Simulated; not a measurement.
**Calculated coordination and ²³Na quadrupole coupling for Na3AgO2**

Cell: an entry of the Crystallography Open Database (COD), ions relaxed with PBE at fixed cell.

Space group Ibam (No. 72); a = 5.4630, b = 10.9260, c = 5.9260 Å.

```
site  Wyckoff  site symmetry       x       y       z
 Na1       4b            222  0.5000  0.0000  0.2500
 Na3       8g            .2.  0.0000  0.2394  0.2500
  Ag       4c          ..2/m  0.0000  0.0000  0.0000
   O       8j            ..m  0.2740  0.1353  0.0000
```

One atom of each set is listed; the run and its k-mesh use a cell of 12 atoms with edges of 6.79, 6.79, 6.79 Å.

Level of theory: DFT, PBE, plane waves and PAW, scalar-relativistic, 420 eV cutoff, Γ-centred 6×6×6 k-points, Fermi–Dirac smearing 0.02 eV.

Q(²³Na) = 104.0 mb.

Problem. Rank these Na sites by |C_Q|, smallest first.
A. Na1: 4 O at 2.43 Å
B. Na3: 4 O at 2.36–2.39 Å

Solution. A (0.403 MHz, η = 0.65), B (1.17 MHz, η = 0.94).

Like point charges on the first shell alone (each adding as 1/d³) would put Na1 above Na3: the covalent part of each bond and the atoms beyond the first shell count as well.

Time and hardware: the run behind this (12 atoms in its input) needed 94 s of wall time on one thread of Arm Neoverse V1, with a peak memory of 0.77 GiB. Command: `dft run input.yaml --threads 1 --pin off --max-ram 3072MiB --backend cpu --events-out ev --progress --plain --runs-dir out`. The host was shared with other jobs. The program was a development build.
